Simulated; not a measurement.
# PbO (Litharge) (P4/nmm): further runs

The runs below take PbO (Litharge) through band structure, Born charges and dielectric tensor, with LDA, PBEsol, RPBE.

Everything below comes from runs of the program. Logs are shortened: lines on timing, memory, paths and dates and some standing lists are left out, and cuts for length are marked.

## 1. Starting point

It takes space group P4/nmm (No. 129, tetragonal). Conventional cell: a = 3.990 Å, b = 3.990 Å, c = 5.010 Å, α = 90.00°, β = 90.00°, γ = 90.00°. Pb (site symmetry 4mm) has 4 O at 2.33 Å as nearest neighbours. O (site symmetry -4m2) has 4 Pb at 2.33 Å as nearest neighbours.

## 2. Band structure, LDA

input.yaml

```yaml
crystal:
  lattice:
    - [3.99, 0.0, 0.0]
    - [0.0, 3.99, 0.0]
    - [0.0, 0.0, 5.01]
  atoms:
    - { symbol: Pb, position: [0.5, 0.0, 0.76] }
    - { symbol: Pb, position: [0.0, 0.5, 0.24] }
    - { symbol: O, position: [0.5, 0.5, 0.0] }
    - { symbol: O, position: [0.0, 0.0, 0.0] }
hamiltonian:
  xc: lda
  pseudopotentials: { kind: paw }
kpoints:
  mp_grid: { grid: [7, 7, 6] }
  band_path:
    path:
      - [[0.0, 0.0, 0.0], [0.0, 0.5, 0.0], [0.5, 0.5, 0.0], [0.0, 0.0, 0.0], [0.0, 0.0, 0.5], [0.0, 0.5, 0.5], [0.5, 0.5, 0.5], [0.0, 0.0, 0.5]]
      - [[0.0, 0.5, 0.0], [0.0, 0.5, 0.5]]
      - [[0.5, 0.5, 0.0], [0.5, 0.5, 0.5]]
    npoints: 14
scf:
  occupations: { method: fermi_dirac, width: 0.05 }
  n_extra_bands: 10
output:
  forces: true
  stress: true
  eigenvalues: true
  fatbands: false
```

Potentials or basis: built-in PAW.

On the command line:

```sh
> dft run input.yaml --threads 2 --pin off --max-ram 5632MiB --backend cpu --events-out ev --progress --plain --runs-dir out
```

What it wrote:

```text
Warning: RAYON_NUM_THREADS=2 ignored (pool sized by the plan → 2); use --threads N
scf.n_extra_bands = 10 over 20 filled bands (N_el = 40.0): the run solves 30 bands
Engine: dft, x86_64-unknown-linux-gnu
Pseudopotentials: kind: paw
Pseudopotential: Pb, paw, valence charge 14, recommended cutoff 420 eV (normal), Pb.paw
Pseudopotential: O, paw, valence charge 6, recommended cutoff 420 eV (normal), O.paw
Functional definition: SPW92
  exchange = slater_x
  correlation = pw_c
Crystal: 4 atoms, lattice volume = 79.760 Å³
Basis set: ecut = 420 eV, 1569 PW (Γ)
Bands: 30, of which v1, the nominal top of the filled ones, is band 20 counted from 1 (19 counted from 0)
Symmetry: 16 space group operations
Space group: P4/nmm (ITA 129), of the structure as read, at distance tolerance 4.3e-5 Å
k-points: 40 of 294
Non-local potential: Pb, projectors of the file, l = 0: 2, l = 1: 2, l = 2: 2, l = 3: 2
Non-local potential: O, projectors of the file, l = 0: 2, l = 1: 2, l = 2: 1
PAW form: soft (Blöchl's): semilocal exchange-correlation on the pseudo side does not see the compensation charge
PAW frozen core: Pb, regenerated for the run's functional, and the local potential with it (the file was generated under x = pbe(κ = 0.804, μ = 0.2195149727645171), c = pbe(β = 0.06672455060314922))
PAW frozen core: O, regenerated for the run's functional, and the local potential with it (the file was generated under x = pbe(κ = 0.804, μ = 0.2195149727645171), c = pbe(β = 0.06672455060314922))
PAW one-centre angular grid: Pb, 590 points (default); XC on 64 Gauss nodes
PAW one-centre angular grid: O, 110 points (default); XC on 64 Gauss nodes
Initial density: superposition of atomic densities (neutral atoms: chi_scale 0, normalization atom), corrected by the library's trained network
Initial wavefunctions: pseudopotential atomic-orbital guess
Functional: x = slater, c = lda
SCF iter   1: F=—  HF=-24314.568570 eV  |F-HF|=—  |Δ(HF+E_count)|=         —  Δρ=1.45e-2  dr2=1.72e-1  ethr=1.77e-3  ⟨swp⟩=7.0  Hψ=5928  notcnv=0  defer=30
preconditioner: auto → Resta (q_TF=auto, 2.432 Å⁻¹)  ε∞=3.1  [insulator: Δε(μ)=1.242 eV  Ē_g=18.350 eV  σ=0.050 eV  W_gap=1.00  n_scr=18 (ndim 8)  ℏωp=26.3 eV  f_vac=0.035  D(μ)=0.00/eV (n_scr^D=0)  ε∞_Penn≈3.1]
SCF iter   2: F=—  HF=-24314.543163 eV  |F-HF|=—  |Δ(HF+E_count)|=   2.54e-2  Δρ=8.19e-3  dr2=4.48e-2  ethr=4.31e-4  ⟨swp⟩=2.2  Hψ=2043  notcnv=0  defer=110
SCF iter   3: F=—  HF=-24314.533853 eV  |F-HF|=—  |Δ(HF+E_count)|=   9.31e-3  Δρ=1.83e-3  dr2=1.68e-3  ethr=1.12e-4  ⟨swp⟩=2.0  Hψ=1569  notcnv=0  defer=110
SCF iter   4: F=—  HF=-24314.533241 eV  |F-HF|=—  |Δ(HF+E_count)|=   6.12e-4  Δρ=2.92e-4  dr2=6.49e-5  ethr=4.19e-6  ⟨swp⟩=2.0  Hψ=1573  notcnv=0  defer=110
SCF iter   5: F=—  HF=-24314.533235 eV  |F-HF|=—  |Δ(HF+E_count)|=   6.08e-6  Δρ=7.87e-5  dr2=6.14e-6  ethr=1.62e-7  ⟨swp⟩=2.0  Hψ=1404  notcnv=0  defer=110
SCF iter   6: F=—  HF=-24314.533234 eV  |F-HF|=—  |Δ(HF+E_count)|=   8.94e-7  Δρ=1.62e-5  dr2=2.97e-7  ethr=1.53e-8  ⟨swp⟩=1.6  Hψ=1133  notcnv=0  defer=110
SCF iter   7: F=-24314.533234 eV  HF=-24314.533234 eV  |F-HF|=3.57e-10  |Δ(HF+E_count)|=   1.74e-8  Δρ=2.19e-6  dr2=3.63e-9  ethr=2.50e-10  ⟨swp⟩=11.4  Hψ=6630  notcnv=0
SCF 1 converged in 7 iterations: F = -24314.533234 eV  dr2 = 3.63e-9
NSCF: frozen V_eff on 129 k-points
SCF converged after 7 iterations
Free energy (F): -24314.533234 eV
Harris-Foulkes:  -24314.533234 eV  (|F-HF|=3.57e-10)
Internal energy: -24314.533234 eV  (E = F + TS)
E sigma→0 (E₀):  -24314.533234 eV
Entropy (-TS):   -0.000000 eV (-0.000 meV/atom)
Fermi energy:    8.731816 eV
--- Per-component energies (eV) ---
  E_band       = -118.003081
  E_kinetic    = 925.175204
  E_local      = -3100.938019  (includes V_loc(G=0)·N_el)
  E_nonlocal   = 809.940139
  E_hartree    = 1224.189057
  E_xc         = -582.028365
  E_vxc        = -452.027493  (∫ρ·V_xc dr)
  E_paw        = -20500.544602  (= ΣΔE_a)
  E_vpaw       = -748.538100  (= ΣTr[D̂ρ^β])
  E_aug_tail   = 0.004904  (compensation charges beyond the density's cutoff)
  E_ewald      = -3090.369968
  E_core_change = 0.038416  (= ΣΔE_core)
  E_smearing   = -0.000000  (= −TS)
  E_closure    = 0.000000  (closes the sum)
  Σ components = -24314.533234   (vs F -24314.533234, Δ=0.00e0)
--- Forces (eV/Å), atoms counted from 1 ---
  atom   1  Pb     0.00000000     0.00000000     0.60470564
  atom   2  Pb     0.00000000     0.00000000    -0.60470564
  atom   3  O      0.00000000     0.00000000    -0.00000000
  atom   4  O      0.00000000     0.00000000     0.00000000
  max |Σ_I F_I| component: 2.78e-16 eV/Å
--- Stress (GPa, compression-positive) ---
       -3.682362       0.000000       0.000000
        0.000000      -3.682362       0.000000
        0.000000       0.000000      -3.507042
  P = ⅓ Tr σ = -3.6239 GPa (-36.239 kbar)
--- Band table (eV; the first three rows and the last of 40) ---
  k-point 0: bands = ["-9.9508", "-9.4609", "-7.8323", "-7.8323", "-7.7661", "-7.7583", "-7.6751", "-7.6036", "-7.6036", "-7.5984", "-7.5749", "-6.1459", "0.8463", "1.3107", "3.8602", "3.8602", "6.4140", "6.4856", "6.4856", "8.0247", "10.3979", "13.5056", "13.5448", "13.5448", "14.5461", "14.5461", "15.4353", "16.0116", "18.0508", "21.7910"]
  k-point 1: bands = ["-9.9436", "-9.4561", "-7.8210", "-7.8210", "-7.7675", "-7.7545", "-7.6691", "-7.6172", "-7.6172", "-7.6027", "-7.5809", "-6.1423", "0.1536", "2.1738", "3.9014", "3.9014", "6.4030", "6.4794", "6.4794", "7.8878", "10.1775", "12.8683", "12.8683", "13.3109", "15.3236", "15.3236", "15.3791", "16.1712", "19.2657", "21.8207"]
  k-point 2: bands = ["-9.9294", "-9.4465", "-7.7922", "-7.7922", "-7.7858", "-7.7280", "-7.6535", "-7.6508", "-7.6508", "-7.6142", "-7.5967", "-6.1352", "-0.4311", "3.1818", "3.9874", "3.9874", "6.3822", "6.4644", "6.4644", "7.4514", "9.9572", "12.1659", "12.1659", "12.5909", "16.2170", "16.2415", "16.2415", "16.5331", "21.1226", "21.8881"]
  k-point 39: bands = ["-9.6253", "-9.6033", "-7.7258", "-7.6986", "-7.6784", "-7.6539", "-7.6493", "-7.6465", "-7.6232", "-7.6224", "-6.7281", "-6.6340", "-0.0847", "0.0711", "3.9178", "4.2827", "5.8428", "6.0732", "6.8883", "7.0802", "11.4517", "11.5634", "12.1040", "12.9444", "13.6675", "14.3822", "18.9286", "19.0097", "21.9472", "22.4261"]
```

Run time: 13 s. Hardware: 2 threads of Intel Xeon at 2.50GHz (Skylake/Cascade Lake), shared host; peak memory 0.42 GiB.

What came out:

| Item | Value |
| --- | --- |
| Free energy | -24314.5332 eV |
| Pressure | -3.6 GPa |
| Largest force | 0.605 eV/Å |
| Band gap on the k mesh | 1.39 eV, indirect (least direct gap 2.29 eV) |
| Band gap along the path | 1.11 eV, indirect (least direct gap 2.04 eV) |

Forces in eV/Å, atoms in the order of the input:
```
Pb   0.000  0.000  0.605
Pb   0.000  0.000 -0.605
O    0.000  0.000  0.000
O    0.000  0.000  0.000
```

Stress tensor (GPa, compression positive):
```
-3.68  0.00  0.00
 0.00 -3.68  0.00
 0.00  0.00 -3.51
```

Levels at the corners of the path, in eV from the valence-band top:
| point | band 18 | band 19 | band 20 | band 21 | band 22 | band 23 |
| --- | --- | --- | --- | --- | --- | --- |
| Γ | -1.55 | -1.55 | -0.01 | 2.36 | 5.47 | 5.51 |
| X | -2.90 | -1.64 | -1.64 | 3.32 | 3.32 | 6.54 |
| M | -1.66 | -0.93 | -0.93 | 1.11 | 1.11 | 5.17 |
| Γ | -1.55 | -1.55 | -0.01 | 2.36 | 5.47 | 5.51 |
| Z | -1.58 | -1.58 | -0.91 | 1.90 | 3.87 | 3.87 |
| R | -2.87 | -0.96 | -0.96 | 3.04 | 3.04 | 6.18 |
| A | -2.27 | -0.93 | -0.93 | 3.39 | 3.39 | 4.69 |
| Z | -1.58 | -1.58 | -0.91 | 1.90 | 3.87 | 3.87 |
| X | -2.90 | -1.64 | -1.64 | 3.32 | 3.32 | 6.54 |
| R | -2.87 | -0.96 | -0.96 | 3.04 | 3.04 | 6.18 |
| M | -1.66 | -0.93 | -0.93 | 1.11 | 1.11 | 5.17 |
| A | -2.27 | -0.93 | -0.93 | 3.39 | 3.39 | 4.69 |

Caveat: the k mesh misses the band edges, so the gap on the mesh is wider than the one along the path; the pressure holds a Pulay correction of +0.4 GPa for the finite cutoff; spin-orbit coupling is left out, which as a rule narrows the gap of such compounds by several tenths of an eV; the PAW data sets come from PBE, with cores solved anew for the run's functional, which leaves a small shift of forces and pressure.

## 3. Born charges and dielectric tensor, PBEsol

input.yaml

```yaml
crystal:
  lattice:
    - [3.99, 0.0, 0.0]
    - [0.0, 3.99, 0.0]
    - [0.0, 0.0, 5.01]
  atoms:
    - { symbol: Pb, position: [0.5, 0.0, 0.76] }
    - { symbol: Pb, position: [0.0, 0.5, 0.24] }
    - { symbol: O, position: [0.5, 0.5, 0.0] }
    - { symbol: O, position: [0.0, 0.0, 0.0] }
hamiltonian:
  xc: pbesol
  pseudopotentials: { kind: paw }
kpoints:
  mp_grid: { grid: [7, 7, 6] }
scf:
  occupations: { method: fixed }
output:
  eigenvalues: true
dielectric:
  method: response
```

Potentials or basis: built-in PAW.

On the command line:

```sh
> dft run input.yaml --threads 2 --pin off --max-ram 5632MiB --backend cpu --events-out ev --progress --plain --runs-dir out
```

What it wrote:

```text
Warning: RAYON_NUM_THREADS=2 ignored (pool sized by the plan → 2); use --threads N
Engine: dft, x86_64-unknown-linux-gnu
Pseudopotentials: kind: paw
Pseudopotential: Pb, paw, valence charge 14, recommended cutoff 420 eV (normal), Pb.paw
Pseudopotential: O, paw, valence charge 6, recommended cutoff 420 eV (normal), O.paw
Functional definition: PBEsol
  exchange = pbesol_x
  correlation = pbesol_c
Crystal: 4 atoms, lattice volume = 79.760 Å³
Basis set: ecut = 420 eV, 1569 PW (Γ), exchange–correlation on 60×60×72 points (8 copies of the dense FFT grid, shifted against one another)
Bands: 24, of which v1, the nominal top of the filled ones, is band 20 counted from 1 (19 counted from 0)
Symmetry: 16 space group operations
k-points: 88 of 294 (irreducible under 2 space group operations, time reversal used)
Non-local potential: Pb, projectors of the file, l = 0: 2, l = 1: 2, l = 2: 2, l = 3: 2
Non-local potential: O, projectors of the file, l = 0: 2, l = 1: 2, l = 2: 1
PAW form: soft (Blöchl's): semilocal exchange-correlation on the pseudo side does not see the compensation charge
PAW frozen core: Pb, regenerated for the run's functional, and the local potential with it (the file was generated under x = pbe(κ = 0.804, μ = 0.2195149727645171), c = pbe(β = 0.06672455060314922))
PAW frozen core: O, regenerated for the run's functional, and the local potential with it (the file was generated under x = pbe(κ = 0.804, μ = 0.2195149727645171), c = pbe(β = 0.06672455060314922))
[... 54 lines left out ...]
  Σ components = -24630.901906   (vs F -24630.901906, Δ=0.00e0)
--- Band table (eV; the first three rows and the last of 88) ---
  k-point 0: bands = ["-9.9028", "-9.3812", "-7.6469", "-7.6469", "-7.5832", "-7.5742", "-7.4953", "-7.4205", "-7.4205", "-7.4186", "-7.3961", "-6.0604", "1.1401", "1.5501", "4.0961", "4.0961", "6.6425", "6.7208", "6.7208", "8.2885", "10.6530", "13.8150", "13.8151", "13.8151"]
  k-point 1: bands = ["-9.8961", "-9.3768", "-7.6357", "-7.6357", "-7.5833", "-7.5719", "-7.4893", "-7.4341", "-7.4341", "-7.4229", "-7.4021", "-6.0565", "0.4311", "2.4313", "4.1369", "4.1369", "6.6314", "6.7147", "6.7147", "8.1442", "10.4456", "13.1471", "13.1471", "13.6022"]
  k-point 2: bands = ["-9.8828", "-9.3677", "-7.6070", "-7.6070", "-7.6015", "-7.5457", "-7.4739", "-7.4674", "-7.4674", "-7.4347", "-7.4177", "-6.0489", "-0.1518", "3.4418", "4.2218", "4.2218", "6.6103", "6.7001", "6.7001", "7.6919", "10.2509", "12.4462", "12.4462", "12.8511"]
  k-point 87: bands = ["-9.5603", "-9.5376", "-7.5514", "-7.5490", "-7.4856", "-7.4676", "-7.4305", "-7.4198", "-7.4142", "-7.4122", "-6.6961", "-6.5992", "0.1643", "0.2721", "4.6197", "4.8642", "6.3652", "6.6379", "7.0708", "7.3142", "10.0072", "10.0240", "13.4463", "13.7094"]
--- Dielectric response (ions clamped): 3 representative field directions + reference, inside a basis on a mesh of 384 k-points (Σ response iterations 18) ---
  ε∞ (high-frequency dielectric tensor):
        7.001245     0.000000     0.000000
        0.000000     7.001245     0.000000
        0.000000     0.000000     6.392866
  Born effective charges Z* (e; rows j = field, columns β = displacement):
    site 0:
         3.15347   -0.00000   -0.00000
        -0.00000    3.15347    0.00000
         0.00000    0.00000    2.32754
    site 1:
         3.15347   -0.00000    0.00000
        -0.00000    3.15347    0.00000
        -0.00000    0.00000    2.32754
    site 2:
        -3.15347    0.00000   -0.00000
         0.00000   -3.15347    0.00000
        -0.00000    0.00000   -2.32754
    site 3:
        -3.15347    0.00000    0.00000
         0.00000   -3.15347   -0.00000
         0.00000    0.00000   -2.32754
  Z* charge neutrality: 3.066e-3 e pre-enforcement
  solved inside a basis spanned on kpoints, on 8×8×6 k-points, its susceptibility summed on 12×12×10: ε∞ is read to err by 2.1e-2, Z* by 1.7e-2 e (field_mesh: kpoints solves on kpoints); Z* is corrected for what the basis lacks
```

It took 1.8 min on 2 threads of Intel Xeon at 2.50GHz (Skylake/Cascade Lake), shared host; peak memory 0.98 GiB.

What came out:

```
Free energy                             : -24630.9019 eV
Band gap on the k mesh                  : 1.36 eV, indirect (least direct gap 2.30 eV)
Electronic dielectric tensor (diagonal) : 7.00, 7.00, 6.39
Born charges (mean of the diagonal)     : Pb +2.88; O -2.88 e
```

Electronic dielectric tensor:
```
7.00 0.00 0.00
0.00 7.00 0.00
0.00 0.00 6.39
```

Born effective charge tensors (e):
atom 1, Pb
```
3.15 0.00 0.00
0.00 3.15 0.00
0.00 0.00 2.33
```
atom 2, Pb
```
3.15 0.00 0.00
0.00 3.15 0.00
0.00 0.00 2.33
```
atom 3, O
```
-3.15  0.00  0.00
 0.00 -3.15  0.00
 0.00  0.00 -2.33
```
atom 4, O
```
-3.15  0.00  0.00
 0.00 -3.15  0.00
 0.00  0.00 -2.33
```

Caveat: odd divisions of the mesh miss points on the zone boundary, where band edges often lie, so the gap on the mesh can be too wide; spin-orbit coupling is left out, which as a rule narrows the gap of such compounds by several tenths of an eV; the PAW data sets come from PBE, with cores solved anew for the run's functional, which leaves a small shift of forces and pressure.

## 4. Born charges and dielectric tensor, RPBE

Changes to input.yaml since step 3:

```diff
@@ -11,3 +11,3 @@
 hamiltonian:
-  xc: pbesol
+  xc: rpbe
   pseudopotentials: { kind: paw }
```

Potentials or basis: built-in PAW.

On the command line:

```sh
> dft run input.yaml --threads 2 --pin off --max-ram 5632MiB --backend cpu --events-out ev --progress --plain --runs-dir out
```

What it wrote:

```text
Warning: RAYON_NUM_THREADS=2 ignored (pool sized by the plan → 2); use --threads N
Engine: dft, x86_64-unknown-linux-gnu
Pseudopotentials: kind: paw
Pseudopotential: Pb, paw, valence charge 14, recommended cutoff 420 eV (normal), Pb.paw
Pseudopotential: O, paw, valence charge 6, recommended cutoff 420 eV (normal), O.paw
Functional definition: RPBE
  parameter kappa = 0.804
  parameter beta = 0.06672455060314922
  exchange = rpbe_x(kappa = kappa, mu = beta*pi^2/3)
  correlation = pbe_c(beta = beta)
Crystal: 4 atoms, lattice volume = 79.760 Å³
Basis set: ecut = 420 eV, 1569 PW (Γ), exchange–correlation on 60×60×72 points (8 copies of the dense FFT grid, shifted against one another)
Bands: 24, of which v1, the nominal top of the filled ones, is band 20 counted from 1 (19 counted from 0)
Symmetry: 16 space group operations
k-points: 88 of 294 (irreducible under 2 space group operations, time reversal used)
Non-local potential: Pb, projectors of the file, l = 0: 2, l = 1: 2, l = 2: 2, l = 3: 2
Non-local potential: O, projectors of the file, l = 0: 2, l = 1: 2, l = 2: 1
PAW form: soft (Blöchl's): semilocal exchange-correlation on the pseudo side does not see the compensation charge
PAW frozen core: Pb, regenerated for the run's functional, and the local potential with it (the file was generated under x = pbe(κ = 0.804, μ = 0.2195149727645171), c = pbe(β = 0.06672455060314922))
[... 51 lines left out ...]
  E_core_change = 0.114349  (= ΣΔE_core)
  E_smearing   = -0.000000  (= −TS)
  E_closure    = 0.000000  (closes the sum)
  Σ components = -24981.067554   (vs F -24981.067554, Δ=0.00e0)
--- Band table (eV; the first three rows and the last of 88) ---
  k-point 0: bands = ["-9.6947", "-9.2040", "-7.4479", "-7.4479", "-7.3914", "-7.3763", "-7.3092", "-7.2345", "-7.2302", "-7.2302", "-7.2136", "-5.9176", "1.5396", "1.9031", "4.4938", "4.4938", "6.9861", "7.0722", "7.0722", "8.6458", "11.1183", "14.2194", "14.2194", "14.3374"]
  k-point 1: bands = ["-9.6887", "-9.1998", "-7.4368", "-7.4368", "-7.3851", "-7.3806", "-7.3034", "-7.2435", "-7.2435", "-7.2387", "-7.2194", "-5.9137", "0.8235", "2.7903", "4.5333", "4.5333", "6.9757", "7.0661", "7.0661", "8.4893", "10.9451", "13.5772", "13.5772", "14.0712"]
  k-point 2: bands = ["-9.6766", "-9.1913", "-7.4084", "-7.4084", "-7.4026", "-7.3558", "-7.2883", "-7.2763", "-7.2763", "-7.2500", "-7.2346", "-5.9061", "0.2475", "3.7903", "4.6155", "4.6155", "6.9557", "7.0518", "7.0518", "8.0268", "10.7913", "12.8886", "12.8886", "13.3192"]
  k-point 87: bands = ["-9.3740", "-9.3525", "-7.3608", "-7.3588", "-7.2918", "-7.2739", "-7.2431", "-7.2362", "-7.2265", "-7.2243", "-6.5325", "-6.4401", "0.5869", "0.6903", "5.0140", "5.2524", "6.7104", "6.9780", "7.4214", "7.6563", "10.4603", "10.4856", "13.9497", "14.2177"]
--- Dielectric response (ions clamped): 3 representative field directions + reference, inside a basis on a mesh of 384 k-points (Σ response iterations 18) ---
  ε∞ (high-frequency dielectric tensor):
        6.769069     0.000000     0.000000
        0.000000     6.769069     0.000000
        0.000000     0.000000     6.166831
  Born effective charges Z* (e; rows j = field, columns β = displacement):
    site 0:
         3.16432    0.00000   -0.00000
        -0.00000    3.16432    0.00000
        -0.00000   -0.00000    2.32652
    site 1:
         3.16432    0.00000    0.00000
        -0.00000    3.16432    0.00000
         0.00000    0.00000    2.32652
    site 2:
        -3.16432   -0.00000   -0.00000
         0.00000   -3.16432    0.00000
         0.00000   -0.00000   -2.32652
    site 3:
        -3.16432   -0.00000    0.00000
         0.00000   -3.16432   -0.00000
        -0.00000    0.00000   -2.32652
  Z* charge neutrality: 3.109e-3 e pre-enforcement
  solved inside a basis spanned on kpoints, on 8×8×6 k-points, its susceptibility summed on 12×12×10: ε∞ is read to err by 2.0e-2, Z* by 1.7e-2 e (field_mesh: kpoints solves on kpoints); Z* is corrected for what the basis lacks
```

Run time: 1.7 min. Hardware: 2 threads of Intel Xeon at 2.50GHz (Skylake/Cascade Lake), shared host; peak memory 0.99 GiB.

What came out:

| Quantity | Value |
| --- | --- |
| Free energy | -24981.0676 eV |
| Band gap on the k mesh | 1.46 eV, indirect (least direct gap 2.45 eV) |
| Electronic dielectric tensor (diagonal) | 6.77, 6.77, 6.17 |
| Born charges (mean of the diagonal) | Pb +2.89; O -2.89 e |

Levels at points of the mesh, in eV from the valence-band top:
| k point | band 17 | band 18 | band 19 | band 20 | band 21 | band 22 | band 23 | band 24 |
| --- | --- | --- | --- | --- | --- | --- | --- | --- |
| (0.00, 0.00, 0.00) | -1.66 | -1.57 | -1.57 | 0.00 | 2.47 | 5.57 | 5.57 | 5.69 |
| (0.00, 0.00, -0.50) | -1.70 | -1.60 | -1.60 | -0.95 | 2.15 | 3.99 | 3.99 | 4.29 |

Electronic dielectric tensor:
```
6.77 0.00 0.00
0.00 6.77 0.00
0.00 0.00 6.17
```

Born effective charge tensors (e):
atom 1, Pb
```
3.16 0.00 0.00
0.00 3.16 0.00
0.00 0.00 2.33
```
atom 2, Pb
```
3.16 0.00 0.00
0.00 3.16 0.00
0.00 0.00 2.33
```
atom 3, O
```
-3.16  0.00  0.00
 0.00 -3.16  0.00
 0.00  0.00 -2.33
```
atom 4, O
```
-3.16  0.00  0.00
 0.00 -3.16  0.00
 0.00  0.00 -2.33
```

Caveat: odd divisions of the mesh miss points on the zone boundary, where band edges often lie, so the gap on the mesh can be too wide; spin-orbit coupling is left out, which as a rule narrows the gap of such compounds by several tenths of an eV; the PAW data sets come from PBE, with cores solved anew for the run's functional, which leaves a small shift of forces and pressure.

(Part 1 of 2 ends here.)
